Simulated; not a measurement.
# GaGeTe (R-3m): notebook

The runs below take GaGeTe through relaxation of cell and atoms, with PBE, PBE+D3(BJ), PBE+D3(BJ)-ATM, PBE+D4.

Program: an electronic-structure code. These are calculated values, not measurements. Logs are shortened: lines on timing, memory, paths and dates and some standing lists are left out, and cuts for length are marked.

## (1) Starting point

It takes space group R-3m (No. 166, trigonal). The conventional cell has a = 4.072 Å, b = 4.072 Å, c = 36.015 Å, α = 90.00°, β = 90.00°, γ = 120.00°. Te (site symmetry 3m) is surrounded by 3 Ga at 2.67 Å. Ge (site symmetry 3m) is surrounded by 1 Ga at 2.44 Å and 3 Ge at 2.48 Å. Ga (site symmetry 3m) has 1 Ge at 2.44 Å and 3 Te at 2.67 Å as nearest neighbours.

The cell is a database's computed one.

## (2) Relaxation of cell and atoms, PBE

Contents of input.yaml:

```yaml
crystal:
  lattice:
    - [2.0360825463, 1.1755328062, 12.0049082522]
    - [-2.0360825463, 1.1755328062, 12.0049082522]
    - [0.0, -2.3510656124, 12.0049082522]
  atoms:
    - { symbol: Te, position: [0.88636525, 0.88636525, 0.88636525] }
    - { symbol: Te, position: [0.11363475, 0.11363475, 0.11363475] }
    - { symbol: Ge, position: [0.67776313, 0.67776313, 0.67776313] }
    - { symbol: Ge, position: [0.32223687, 0.32223687, 0.32223687] }
    - { symbol: Ga, position: [0.74540703, 0.74540703, 0.74540703] }
    - { symbol: Ga, position: [0.25459297, 0.25459297, 0.25459297] }
hamiltonian:
  xc: pbe
  pseudopotentials: { kind: paw }
kpoints:
  mp_grid: { grid: [8, 8, 8] }
scf:
  occupations: { method: fermi_dirac, width: 0.05 }
output:
  forces: true
  stress: true
  eigenvalues: true
relax:
  f_tol: 0.01
  max_steps: 40
  cell: { stress_tol: 0.05 }
```

Potentials or basis: built-in PAW.

Started as:

```bash
$ dft run input.yaml --threads 2 --pin off --max-ram 5632MiB --backend cpu --events-out ev --progress --plain --runs-dir out
```

Output:

```text
Warning: RAYON_NUM_THREADS=2 ignored (pool sized by the plan → 2); use --threads N
basis.fft_grid_basis auto: the FFT boxes are laid along the combinations [[1, 0, -1], [0, 1, -1], [0, 0, 1]] of the cell's own vectors, 4.072, 4.072 and 12.233 Å long. The dense box has 30×30×90 points. Along the cell's own vectors, as sized, it would have 90×90×90, 9.00 times as many. Of the 12 symmetry operations that the crystal satisfies within crystal.symmetry.tolerance (time reversal apart; of a slab, those that keep its plane) the dense box along the cell's own vectors carries 12, and the one as laid loses 8 of those. basis.fft_grid_basis: typed keeps the cell's own vectors: state it where this run's energies or levels are differenced outside the engine with another run's, or held beside a run that keeps those vectors.
Engine: dft, aarch64-unknown-linux-gnu
Pseudopotentials: kind: paw
Pseudopotential: Te, paw, valence charge 16, recommended cutoff 420 eV (normal), Te.paw
Pseudopotential: Ge, paw, valence charge 14, recommended cutoff 420 eV (normal), Ge.paw
Pseudopotential: Ga, paw, valence charge 13, recommended cutoff 420 eV (normal), Ga.paw
Functional definition: PBE
  parameter kappa = 0.804
  parameter beta = 0.06672455060314922
  exchange = pbe_x(kappa = kappa, mu = beta*pi^2/3)
  correlation = pbe_c(beta = beta)
Crystal: 6 atoms, lattice volume = 172.401 Å³
Basis set: ecut = 420 eV, 3383 PW (Γ), FFT grids on a1−a3, a2−a3, a3, exchange–correlation on 60×60×180 points (8 copies of the dense FFT grid, shifted against one another)
Bands: 52, of which v1, the nominal top of the filled ones, is band 43 counted from 1 (42 counted from 0)
Symmetry: 12 space group operations
Space group: R-3m (ITA 166), of the structure as read, at distance tolerance 5.6e-5 Å
k-points: 65 of 512
Non-local potential: Te, projectors of the file, l = 0: 2, l = 1: 2, l = 2: 2, l = 3: 2
Non-local potential: Ge, projectors of the file, l = 0: 2, l = 1: 2, l = 2: 3, l = 3: 1
Non-local potential: Ga, projectors of the file, l = 0: 2, l = 1: 2, l = 2: 3, l = 3: 1
PAW form: soft (Blöchl's): semilocal exchange-correlation on the pseudo side does not see the compensation charge
PAW one-centre angular grid: Te, 590 points (default); XC on 64 Gauss nodes
PAW one-centre angular grid: Ge, 590 points (default); XC on 64 Gauss nodes
PAW one-centre angular grid: Ga, 590 points (default); XC on 64 Gauss nodes
Initial density: superposition of atomic densities (neutral atoms: chi_scale 0, normalization atom), corrected by the library's trained network
Initial wavefunctions: pseudopotential atomic-orbital guess
Functional: x = pbe(κ = 0.804, μ = 0.2195149727645171), c = pbe(β = 0.06672455060314922)
SCF iter   1: F=—  HF=-30117.367864 eV  |F-HF|=—  |Δ(HF+E_count)|=         —  Δρ=1.88e-3  dr2=1.18e-2  ethr=1.77e-3  ⟨swp⟩=7.0  Hψ=12988  notcnv=0  defer=13
preconditioner: auto → Resta (q_TF=auto, 2.430 Å⁻¹)  ε∞=3.2  [insulator: Δε(μ)=0.320 eV  Ē_g=12.958 eV  σ=0.050 eV  W_gap=0.92  n_scr=44 (ndim 8)  ℏωp=19.2 eV  f_vac=0.118  D(μ)=0.01/eV (n_scr^D=0)  ε∞_Penn≈3.2]
SCF iter   2: F=—  HF=-30117.362634 eV  |F-HF|=—  |Δ(HF+E_count)|=   5.23e-3  Δρ=1.09e-3  dr2=2.81e-3  ethr=1.37e-5  ⟨swp⟩=2.4  Hψ=6321  notcnv=0  defer=60
SCF iter   3: F=—  HF=-30117.362354 eV  |F-HF|=—  |Δ(HF+E_count)|=   2.80e-4  Δρ=4.63e-4  dr2=5.35e-4  ethr=3.27e-6  ⟨swp⟩=2.0  Hψ=4734  notcnv=0  defer=60
SCF iter   4: F=—  HF=-30117.362388 eV  |F-HF|=—  |Δ(HF+E_count)|=   3.42e-5  Δρ=1.28e-4  dr2=4.54e-5  ethr=6.22e-7  ⟨swp⟩=2.0  Hψ=4738  notcnv=0  defer=60
SCF iter   5: F=—  HF=-30117.362405 eV  |F-HF|=—  |Δ(HF+E_count)|=   1.65e-5  Δρ=6.96e-5  dr2=1.29e-5  ethr=5.28e-8  ⟨swp⟩=2.5  Hψ=5533  notcnv=0  defer=60
SCF iter   6: F=—  HF=-30117.362416 eV  |F-HF|=—  |Δ(HF+E_count)|=   1.16e-5  Δρ=3.21e-5  dr2=2.16e-6  ethr=1.50e-8  ⟨swp⟩=2.0  Hψ=4742  notcnv=0  defer=60
SCF iter   7: F=—  HF=-30117.362417 eV  |F-HF|=—  |Δ(HF+E_count)|=   9.14e-7  Δρ=9.77e-6  dr2=2.81e-7  ethr=2.51e-9  ⟨swp⟩=2.0  Hψ=4742  notcnv=0  defer=60
SCF iter   8: F=-30117.362418 eV  HF=-30117.362418 eV  |F-HF|=5.19e-9  |Δ(HF+E_count)|=   4.55e-7  Δρ=3.72e-6  dr2=2.45e-8  ethr=1.16e-10  ⟨swp⟩=10.7  Hψ=14601  notcnv=0
SCF 1 converged in 8 iterations: F = -30117.362418 eV  dr2 = 2.45e-8
relax step   1: F+E_penalty+E_count = -30117.36241755 eV  Δ(F+E_penalty+E_count) = +0.000e0 eV  max|allowed force component| = 2.152e-1 eV/Å  Δτ_max = 0.0000 Å  P = +1.801 GPa  Ω = 172.401 Å³  (8 SCF iters, dr2 threshold 1.00e-7 eV, accepted)
Crystal: 6 atoms, lattice volume = 179.427 Å³
Basis set: ecut = 420 eV, 3473 PW (Γ), FFT grids on a1−a3, a2−a3, a3, exchange–correlation on 60×60×180 points (8 copies of the dense FFT grid, shifted against one another)
Initial density: handed on by an earlier stage of this run
Initial wavefunctions: those handed on with the density
iter 1 solved again at ethr=5.88e-5 eV; its pass at ethr=3.10e-3 eV (dr2=5.06e-2 eV) is discarded
SCF iter   1: F=—  HF=-30117.392928 eV  |F-HF|=—  |Δ(HF+E_count)|=         —  Δρ=2.04e-3  dr2=5.09e-2  ethr=5.88e-5  ⟨swp⟩=1.8  Hψ=15305  notcnv=0
preconditioner: auto → Resta (q_TF=auto, 2.414 Å⁻¹)  ε∞=3.2  [insulator: Δε(μ)=0.127 eV  Ē_g=12.761 eV  σ=0.050 eV  W_gap=0.56  n_scr=44 (ndim 8)  ℏωp=18.8 eV  f_vac=0.127  D(μ)=0.03/eV (n_scr^D=0)  ε∞_Penn≈3.2]
SCF iter   2: F=—  HF=-30117.386464 eV  |F-HF|=—  |Δ(HF+E_count)|=   6.46e-3  Δρ=1.15e-3  dr2=5.25e-3  ethr=5.88e-5  ⟨swp⟩=3.0  Hψ=4353  notcnv=0
preconditioner: auto → Kerker (q_TF=auto, 2.414 Å⁻¹)  [metal: Δε(μ)=0.051 eV  Ē_g=12.760 eV  σ=0.050 eV  W_gap=0.25  n_scr=44 (ndim 8)  ℏωp=18.8 eV  f_vac=0.124  D(μ)=0.05/eV (n_scr^D=0)]
SCF iter   3: F=—  HF=-30117.385981 eV  |F-HF|=—  |Δ(HF+E_count)|=   4.83e-4  Δρ=7.64e-4  dr2=1.65e-3  ethr=6.11e-6  ⟨swp⟩=1.5  Hψ=3504  notcnv=0
[... 84 lines left out ...]
SCF iter   4: F=—  HF=-30117.400541 eV  |F-HF|=—  |Δ(HF+E_count)|=   2.30e-3  Δρ=6.62e-5  dr2=1.52e-6  ethr=6.26e-9  ⟨swp⟩=2.0  Hψ=4220  notcnv=0
SCF iter   5: F=—  HF=-30117.400766 eV  |F-HF|=—  |Δ(HF+E_count)|=   2.25e-4  Δρ=1.48e-5  dr2=3.26e-7  ethr=1.76e-9  ⟨swp⟩=2.0  Hψ=5530  notcnv=0
SCF iter   6: F=—  HF=-30117.400775 eV  |F-HF|=—  |Δ(HF+E_count)|=   8.60e-6  Δρ=4.00e-6  dr2=8.59e-8  ethr=3.79e-10  ⟨swp⟩=2.0  Hψ=5525  notcnv=0
SCF iter   7: F=—  HF=-30117.400775 eV  |F-HF|=—  |Δ(HF+E_count)|=   2.04e-7  Δρ=1.45e-6  dr2=1.32e-8  ethr=9.99e-11  ⟨swp⟩=2.0  Hψ=4088  notcnv=0
SCF iter   8: F=—  HF=-30117.400775 eV  |F-HF|=—  |Δ(HF+E_count)|=   1.45e-8  Δρ=2.53e-7  dr2=3.21e-10  ethr=1.54e-11  ⟨swp⟩=2.0  Hψ=4226  notcnv=0
SCF iter   9: F=—  HF=-30117.400775 eV  |F-HF|=—  |Δ(HF+E_count)|=  6.18e-10  Δρ=1.18e-7  dr2=6.57e-11  ethr=1.00e-12  ⟨swp⟩=5.2  Hψ=12803  notcnv=0
SCF iter  10: F=-30117.400775 eV  HF=-30117.400775 eV  |F-HF|=1.46e-11  |Δ(HF+E_count)|=  8.00e-11  Δρ=6.63e-8  dr2=1.23e-11  ethr=1.00e-12  ⟨swp⟩=5.0  Hψ=11034  notcnv=0
SCF 8 converged in 10 iterations: F = -30117.400775 eV  dr2 = 1.23e-11
relax step   8: F+E_penalty+E_count = -30117.40077482 eV  Δ(F+E_penalty+E_count) = -1.844e-3 eV  max|allowed force component| = 1.364e-3 eV/Å  Δτ_max = 0.0000 Å  P = +0.005 GPa  Ω = 183.166 Å³  stress off target by 1.38e-2 GPa  SCF on the basis re-selected at this cell (its energy is not comparable with the rows above)  (10 SCF iters)
basis re-selected at this cell: Δ(F+E_penalty+E_count) = -1.844e-3 eV, ΔP = +0.001 GPa vs the last step (what re-selecting the basis moved, of the pressure what is left beyond the Pulay correction that the steps carried, after the strain that the cell walked since its last selection, with what the two solves' SCF thresholds leave and, on support functions, any second-order correction that the steps lacked; it is no measure of the basis error at this ecutwfc). This SCF's stress stands 1.38e-2 GPa from its target on what of the cell is left free (relax.cell.stress_tol is 5.00e-2 GPa) and its largest allowed force component is 1.36e-3 eV/Å (relax.f_tol is 1.00e-2 eV/Å): within both
SCF converged after 10 iterations
Free energy (F): -30117.400775 eV
Harris-Foulkes:  -30117.400775 eV  (|F-HF|=1.46e-11)
Internal energy: -30117.400573 eV  (E = F + TS)
E sigma→0 (E₀):  -30117.400674 eV
Entropy (-TS):   -0.000201 eV (-0.034 meV/atom)
Fermi energy:    6.580648 eV
--- Per-component energies (eV) ---
  E_band       = -1100.131102
  E_kinetic    = 811.475529
  E_local      = -14187.595994  (includes V_loc(G=0)·N_el)
  E_nonlocal   = 1064.339498
  E_hartree    = 6934.089881
  E_xc         = -535.781786
  E_vxc        = -450.398424  (∫ρ·V_xc dr)
  E_paw        = -17340.808092  (= ΣΔE_a)
  E_vpaw       = -2206.131056  (= ΣTr[D̂ρ^β])
  E_aug_tail   = -0.000128  (compensation charges beyond the density's cutoff)
  E_ewald      = -6863.119482
  E_smearing   = -0.000201  (= −TS)
  E_closure    = -0.000000  (closes the sum)
  Σ components = -30117.400775   (vs F -30117.400775, Δ=0.00e0)
--- Forces (eV/Å), atoms counted from 1 ---
  atom   1  Te     0.00000000     0.00000000    -0.00018589
  atom   2  Te    -0.00000000    -0.00000000     0.00018589
  atom   3  Ge     0.00000000     0.00000000    -0.00136424
  atom   4  Ge    -0.00000000    -0.00000000     0.00136424
  atom   5  Ga     0.00000000    -0.00000000    -0.00001039
  atom   6  Ga    -0.00000000     0.00000000     0.00001039
  max |Σ_I F_I| component: 6.14e-19 eV/Å
--- Stress (GPa, compression-positive) ---
        0.000532       0.000000       0.000000
        0.000000       0.000532       0.000000
        0.000000       0.000000       0.013816
  P = ⅓ Tr σ = 0.0050 GPa (0.050 kbar)
--- Band table (eV; the first three rows and the last of 65) ---
  k-point 0: bands = ["-30.3266", "-30.3266", "-30.3266", "-30.3266", "-30.2673", "-30.2673", "-30.2672", "-30.2672", "-30.2475", "-30.2474", "-18.0025", "-18.0025", "-17.9450", "-17.9450", "-17.9022", "-17.8772", "-17.8053", "-17.8053", "-17.7814", "-17.7814", "-8.5742", "-8.5742", "-8.5741", "-8.5741", "-8.5580", "-8.5505", "-8.5167", "-8.5167", "-8.5165", "-8.5165", "-5.7950", "-5.6663", "-4.6240", "-0.1162", "1.4013", "3.7973", "5.3788", "5.3788", "5.4932", "5.4932", "5.6753", "5.9766", "5.9766", "6.9092", "7.6636", "8.0917", "9.2673", "9.2673", "10.2024", "10.2024", "10.5952", "10.5952"]
  k-point 1: bands = ["-30.3266", "-30.3266", "-30.3262", "-30.3262", "-30.2674", "-30.2673", "-30.2673", "-30.2672", "-30.2473", "-30.2472", "-18.0070", "-18.0045", "-17.9405", "-17.9368", "-17.9053", "-17.8740", "-17.8141", "-17.8122", "-17.7773", "-17.7749", "-8.5835", "-8.5831", "-8.5715", "-8.5714", "-8.5533", "-8.5467", "-8.5195", "-8.5192", "-8.5171", "-8.5169", "-5.6531", "-5.5305", "-4.4740", "-0.1212", "1.4207", "3.3461", "4.2789", "4.4004", "5.0962", "5.1216", "5.2346", "5.7434", "5.9030", "7.8881", "8.2892", "8.7476", "9.0089", "9.6131", "10.1423", "10.4796", "10.5300", "11.1622"]
  k-point 2: bands = ["-30.3266", "-30.3266", "-30.3251", "-30.3251", "-30.2677", "-30.2677", "-30.2674", "-30.2673", "-30.2467", "-30.2467", "-18.0144", "-18.0048", "-17.9377", "-17.9203", "-17.9139", "-17.8623", "-17.8288", "-17.8196", "-17.7758", "-17.7661", "-8.6021", "-8.6017", "-8.5651", "-8.5650", "-8.5460", "-8.5407", "-8.5248", "-8.5244", "-8.5178", "-8.5175", "-5.2602", "-5.1585", "-4.0416", "-0.3127", "1.1776", "1.9933", "3.1776", "3.3750", "4.5731", "4.7355", "4.7417", "5.2785", "5.6858", "7.6487", "8.1242", "8.5862", "9.1908", "10.1002", "10.5550", "11.1719", "11.2235", "11.7995"]
  k-point 64: bands = ["-30.3266", "-30.3266", "-30.3266", "-30.3266", "-30.2673", "-30.2673", "-30.2672", "-30.2672", "-30.2475", "-30.2474", "-18.0025", "-18.0025", "-17.9450", "-17.9450", "-17.9022", "-17.8772", "-17.8053", "-17.8053", "-17.7814", "-17.7814", "-8.5742", "-8.5742", "-8.5741", "-8.5741", "-8.5580", "-8.5505", "-8.5167", "-8.5167", "-8.5165", "-8.5165", "-5.7427", "-5.7264", "-4.6118", "-0.2038", "1.6889", "3.3133", "5.4090", "5.4090", "5.4553", "5.4553", "5.9852", "5.9852", "6.4437", "6.7094", "7.3318", "8.1059", "9.2734", "9.2734", "10.1675", "10.1675", "10.6185", "10.6185"]
--- Relaxed structure (7 steps of the walk, 7 accepted, 1 SCFs on fresh bases) ---
  F+E_penalty+E_count = -30117.40077482 eV   max|allowed force component| = 1.364e-3 eV/Å   (the final SCF, on the basis selected at the relaxed cell)
  cell:  # Å, volume = 183.1657 Å³
    - [2.0601626379196554, 1.1894354535773244, 12.45806082244289]
    - [-2.0601626379196554, 1.1894354535773244, 12.45806082244289]
    - [2.00220792139759e-34, -2.3788709071546488, 12.45806082244289]
  atoms:
    - { symbol: Te, position: [0.8891142582387458, 0.8891142582387458, 0.8891142582387458] }
    - { symbol: Te, position: [0.11088574176125388, 0.11088574176125388, 0.11088574176125388] }
    - { symbol: Ge, position: [0.6774630665998171, 0.6774630665998171, 0.6774630665998171] }
    - { symbol: Ge, position: [0.32253693340018263, 0.32253693340018263, 0.32253693340018263] }
    - { symbol: Ga, position: [0.743554224256618, 0.743554224256618, 0.743554224256618] }
    - { symbol: Ga, position: [0.25644577574338184, 0.25644577574338184, 0.25644577574338184] }
```

Wall time 2.4 min (2 threads of Arm Neoverse V2, shared host); peak memory 0.79 GiB.

What came out:

* Free energy: -30117.4008 eV
* Relaxed volume: 30.53 Å³/atom
* Relaxed cell: a = 12.683 Å, b = 12.683 Å, c = 12.683 Å, α = 18.70°, β = 18.70°, γ = 18.70°
* Space group after relaxing (to 0.05 Å): R-3m (No. 166)
* Energy gained by relaxing: 6.4 meV/atom
* Ionic steps: 8
* Pressure after relaxing: 0.0 GPa
* Band gap on the k mesh: 0.27 eV, direct

The path:
```
step  energy change (eV)  largest force (eV/Å)  volume (Å³)
   1              0.0000                0.2152       172.40
   2             -0.0236                0.2913       179.43
   3             -0.0325                0.0673       181.20
   4             -0.0357                0.0175       180.30
   5             -0.0362                0.0170       180.96
   6             -0.0365                0.0047       181.92
   7             -0.0365                0.0016       183.17
   8             -0.0384                0.0014       183.17
```

Final structure:
```cif
data_structure
_symmetry_space_group_name_H-M 'P 1'
_symmetry_Int_Tables_number 1
_cell_length_a 12.6832
_cell_length_b 12.6832
_cell_length_c 12.6832
_cell_angle_alpha 18.696
_cell_angle_beta 18.696
_cell_angle_gamma 18.696
_cell_volume 183.17
loop_
_atom_site_label
_atom_site_type_symbol
_atom_site_fract_x
_atom_site_fract_y
_atom_site_fract_z
_atom_site_occupancy
Te1 Te 0.88911 0.88911 0.88911 1
Te2 Te 0.11089 0.11089 0.11089 1
Ge1 Ge 0.67746 0.67746 0.67746 1
Ge2 Ge 0.32254 0.32254 0.32254 1
Ga1 Ga 0.74355 0.74355 0.74355 1
Ga2 Ga 0.25645 0.25645 0.25645 1
```

Caveat: the plane-wave basis is chosen anew once the cell has moved, so the energies of steps on either side of that aren't comparable; spin-orbit coupling is left out, which moves the levels of the heavy elements.

## (3) Relaxation of cell and atoms, PBE+D3(BJ)

input.yaml, as its differences from that of step 2:

```diff
@@ -15,2 +15,3 @@
   pseudopotentials: { kind: paw }
+  dispersion: d3bj
 kpoints:
```

Potentials or basis: built-in PAW.

Started as:

```bash
$ dft run input.yaml --threads 2 --pin off --max-ram 5632MiB --backend cpu --events-out ev --progress --plain --runs-dir out
```

Output:

```text
Warning: RAYON_NUM_THREADS=2 ignored (pool sized by the plan → 2); use --threads N
basis.fft_grid_basis auto: the FFT boxes are laid along the combinations [[1, 0, -1], [0, 1, -1], [0, 0, 1]] of the cell's own vectors, 4.072, 4.072 and 12.233 Å long. The dense box has 30×30×90 points. Along the cell's own vectors, as sized, it would have 90×90×90, 9.00 times as many. Of the 12 symmetry operations that the crystal satisfies within crystal.symmetry.tolerance (time reversal apart; of a slab, those that keep its plane) the dense box along the cell's own vectors carries 12, and the one as laid loses 8 of those. basis.fft_grid_basis: typed keeps the cell's own vectors: state it where this run's energies or levels are differenced outside the engine with another run's, or held beside a run that keeps those vectors.
[... 8 set-up lines as earlier in the session ...]
[... 136 lines left out ...]
--- Relaxed structure (5 steps of the walk, 5 accepted, 1 SCFs on fresh bases) ---
  F+E_penalty+E_count = -30119.20096676 eV   max|allowed force component| = 9.802e-3 eV/Å   (the final SCF, on the basis selected at the relaxed cell)
  cell:  # Å, volume = 165.4340 Å³
    - [2.034554150452461, 1.174650386444601, 11.53707567998904]
    - [-2.034554150452461, 1.174650386444601, 11.53707567998904]
    - [2.1925348315334927e-33, -2.349300772889202, 11.53707567998904]
  atoms:
    - { symbol: Te, position: [0.8809837231088855, 0.8809837231088855, 0.8809837231088855] }
    - { symbol: Te, position: [0.1190162768911143, 0.1190162768911143, 0.1190162768911143] }
    - { symbol: Ge, position: [0.678208287424385, 0.678208287424385, 0.678208287424385] }
    - { symbol: Ge, position: [0.32179171257561506, 0.32179171257561506, 0.32179171257561506] }
    - { symbol: Ga, position: [0.7487938852912195, 0.7487938852912195, 0.7487938852912195] }
    - { symbol: Ga, position: [0.25120611470878024, 0.25120611470878024, 0.25120611470878024] }
```

Wall time 94 s (2 threads of Arm Neoverse V2, shared host); peak memory 0.76 GiB.

Results:

| Quantity | Value |
| --- | --- |
| Free energy | -30119.2010 eV |
| Relaxed volume | 27.57 Å³/atom |
| Relaxed cell | a = 11.774 Å, b = 11.774 Å, c = 11.774 Å, α = 19.90°, β = 19.90°, γ = 19.90° |
| Space group after relaxing (to 0.05 Å) | R-3m (No. 166) |
| Energy gained by relaxing | 6.8 meV/atom |
| Ionic steps | 6 |
| Pressure after relaxing | 0.0 GPa |
| Largest force after relaxing | 0.010 eV/Å |
| Band gap on the k mesh | none (metal or under the smearing width) |

Forces in eV/Å, atoms in the order of the input:
```
Te   0.000  0.000  0.007
Te   0.000  0.000 -0.007
Ge   0.000  0.000  0.010
Ge   0.000  0.000 -0.010
Ga   0.000  0.000  0.008
Ga   0.000  0.000 -0.008
```

Step by step:
| step | energy change (eV) | largest force (eV/Å) | volume (Å³) |
| --- | --- | --- | --- |
| 1 | 0.0000 | 0.2052 | 172.40 |
| 2 | -0.0208 | 0.2848 | 166.75 |
| 3 | -0.0397 | 0.0547 | 166.42 |
| 4 | -0.0420 | 0.0114 | 165.18 |
| 5 | -0.0421 | 0.0098 | 165.43 |
| 6 | -0.0409 | 0.0098 | 165.43 |

Final structure:
```
CELL_PARAMETERS angstrom
2.03455 1.17465 11.53708
-2.03455 1.17465 11.53708
0.00000 -2.34930 11.53708
ATOMIC_POSITIONS crystal
Te 0.88098 0.88098 0.88098
Te 0.11902 0.11902 0.11902
Ge 0.67821 0.67821 0.67821
Ge 0.32179 0.32179 0.32179
Ga 0.74879 0.74879 0.74879
Ga 0.25121 0.25121 0.25121
```

Caveat: the plane-wave basis is chosen anew once the cell has moved, so the energies of steps on either side of that aren't comparable; pairwise dispersion overbinds metals, which lowers pressure and volume. The run has no spin-orbit coupling, so splittings on Te are missing.

(Continued in part 2 of 2.)
